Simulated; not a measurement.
A 3-atom cell of WN2 started from a crystallographic database, relaxed with r2SCAN+rVV10. Space group R-3m (No. 166), trigonal; conventional cell a = 3.004 Å, c = 14.216 Å, 12.35 Å³ an atom. W is surrounded by 6 N at 2.02 Å and 6 W at 3.00 Å; N is surrounded by 3 W at 2.02 Å.

The axes x, y and z are those of this cell:
```xyz
3
Lattice="1.5021 0.8673 4.7387 -1.5021 0.8673 4.7387 0.0000 -1.7345 4.7387" Properties=species:S:1:pos:R:3 pbc="T T T"
W     0.0000    0.0000    0.0000
N     0.0000    0.0000    3.7117
N     0.0000    0.0000   10.5044
```

Unstrained: The HSE06 gap is indirect, 0.659 eV (Γ–S₀ (0.33 of the way from Γ) to Γ), below the direct gap of 1.030 eV at Γ. Meshes: HSE06 6×6×6. Strains are changes of length per length, and xy shears are angles. After each strain the atoms were relaxed again with r2SCAN+rVV10 within the symmetry that the strain leaves, so tilts or polar shifts that break it weren't tested; points keep the names that they have in the unstrained zone. (Simulation; spin polarisation is off.)

Q: Estimate what uniaxial -1.17 % along z, other directions held does to the gap.

A: HSE06: the gap goes from 0.659 to 0.633 eV (-0.026 eV).

Q: Estimate what xy shear, engineering strain (angle) -2.74 % does to the gap.

A: HSE06: the gap goes from 0.659 to 0.531 eV (-0.128 eV); the edges go from Γ–S₀ (0.33) → Γ to (-0.109, 0.008, 0.120) → Γ.

No spin-orbit coupling is included; it can move band edges with weight on the heavy atoms by tenths of an eV.

Where an edge lies off the special points, it is a point of the mesh or the k point where a search put PBE's edge or least direct gap, reused for the other functionals, whose own edges may lie a little apart.

Coordinates of k points refer to the reciprocal vectors of the primitive cell of the runs.

Time and hardware: 6 timed runs behind this (inputs of 3 atoms) took 2.5 s to 1.7 min of wall time each (median 49 s), on 2 to 4 threads of Arm Neoverse N1 or Intel Xeon Platinum 8488C (Sapphire Rapids). For example: PBE band structure, 2.5 s on 2 threads; r2SCAN+rVV10 relaxation, 27 s on 2 threads; HSE06 single point (3 runs), 65 s to 1.7 min each on 2 to 4 threads. Each time covers all that its run computed. The hosts were shared, so the times are rough. The program was a development build.
